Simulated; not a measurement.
**Zr2Ir (I4/mcm): equation of state**

The task here is to estimate one member of a computed series from the others.

Method: DFT PBE, scalar-relativistic, plane waves, PAW.

### The system as given

It takes space group I4/mcm (No. 140, tetragonal). Conventional cell: a = 6.530 Å, b = 6.530 Å, c = 5.743 Å, α = 90.00°, β = 90.00°, γ = 90.00°. Zr (site symmetry m2m) is surrounded by 4 Ir at 2.81 Å and 3 Zr at 3.16 to 3.22 Å. Ir (site symmetry 422) is surrounded by 8 Zr at 2.81 Å and 2 Ir at 2.87 Å.

Coordinates:

```
CELL_PARAMETERS angstrom
-3.26479 3.26479 2.87141
3.26479 -3.26479 2.87141
3.26479 3.26479 -2.87141
ATOMIC_POSITIONS crystal
Zr 0.67102 0.17102 0.84204
Zr 0.32898 0.82898 0.15796
Zr 0.82898 0.67102 0.50000
Zr 0.17102 0.32898 0.50000
Ir 0.75000 0.75000 0.00000
Ir 0.25000 0.25000 0.00000
```

An earlier run at PBE left this cell at 20.404 Å³/atom and -0.01 GPa (10×10×10 mesh).

Volume factors to run: 0.980, 1.020, 0.960, 1.040.

The first run:

File input.yaml:

```yaml
crystal:
  lattice:
    - [-3.2428759842, 3.2428759842, 2.8521374447]
    - [3.2428759842, -3.2428759842, 2.8521374447]
    - [3.2428759842, 3.2428759842, -2.8521374447]
  atoms:
    - { symbol: Zr, position: [0.6710221064, 0.1710221064, 0.8420442128] }
    - { symbol: Zr, position: [0.3289778936, 0.8289778936, 0.1579557871] }
    - { symbol: Zr, position: [0.8289778936, 0.6710221064, 0.5] }
    - { symbol: Zr, position: [0.1710221064, 0.3289778936, 0.5] }
    - { symbol: Ir, position: [0.75, 0.75, 0.0] }
    - { symbol: Ir, position: [0.25, 0.25, 0.0] }
basis:
  ecutwfc: 420
  ecutrho_ratio: 4
kpoints:
  mp_grid: { grid: [10, 10, 10] }
hamiltonian:
  xc: pbe
scf:
  occupations: { method: gaussian, width: 0.05 }
output:
  forces: true
  stress: true
  eigenvalues: true
relax:
  f_tol: 0.01
  max_steps: 40
  cell: { stress_tol: 0.1, fix: [volume] }
```

Launch:

```
> dft run input.yaml --threads 2 --pin off --max-ram 5120MiB --backend cpu --events-out ev --progress --plain --runs-dir out
```

Steps of the session up to this table: Volume × 0.980; Scaling the volume by 1.020; Volume × 0.960; Volume × 1.040.

One of the session's tables, all rows but one given; the rest of the session is left out.

It belongs to the step «Energy and pressure against volume». 

```
volume (Å³/atom)  energy (meV/atom)  pressure (GPa)
          19.588              14.31            5.78
          19.996               3.49            2.74
          20.404               0.00           -0.01
          20.812                  ?               ?
          21.220              12.20           -4.72
```

Estimate the missing values for volume (Å³/atom) = 20.812.

Worked estimate for «energy (meV/atom)». A straight line through the neighbours (20.404, 0.00) and (21.220, 12.20) gives 0.00 + (12.20 − 0.00) × (20.812 − 20.404) / (21.220 − 20.404) = 6.10; a parabola fitted to 3 rows on both sides gives 2.90.

The run gave: energy (meV/atom): 3.19; pressure (GPa): -2.42. In «energy (meV/atom)» the line misses by +2.91 and the parabola by -0.29.

Wall-clock times with 6 atoms in the input, where recorded: PBE fixed-volume relaxation (4 runs), 93 s to 1.8 min each; PBE single point, 2.8 min. They ran on 2 threads of Intel Xeon at 2.5 GHz (Skylake/Cascade Lake). Each time covers all that its run computed. The hosts were shared, so the times are rough. The program was a development build.
